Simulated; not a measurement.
TiH2, 3 atoms in the cell. The typed cell holds 3 atoms: a = 3.106 Å, b = 3.106 Å, c = 3.106 Å, α = 118.15°, β = 118.15°, γ = 93.24°.  The cell isn't the ideal one: atoms moved at random, drawn with an rms of 0.15 Å.

| Quantity | Value |
| --- | --- |
| Program | unnamed code |
| Task | relaxation of the atoms |
| Functional | LDA |
| Potentials or basis | built-in PAW earlier set |
| Cutoff | 800 eV (not typed: the program's choice for these potentials) |
| k mesh | 8 × 8 × 9 |
| Occupations | gaussian, width 0.1 eV |
| Spin | no spin polarisation |

Potentials or basis: built-in PAW earlier set.

The run is started by

```sh
$ dft run input.yaml --threads 2 --pin off --max-ram 5120MiB --backend cpu --events-out ev --progress --plain --runs-dir out
```

Hardware: 2 threads of Arm Neoverse V2 (shared host).

**Question.** How long does it take, and how much memory?

**Answer.** Wall time 20 s on 2 threads of Arm Neoverse V2, on a shared host, peak memory 0.5 GiB. Counts: scf iterations 19, plane waves 1129, k points 290, bands 11, ion steps 4.
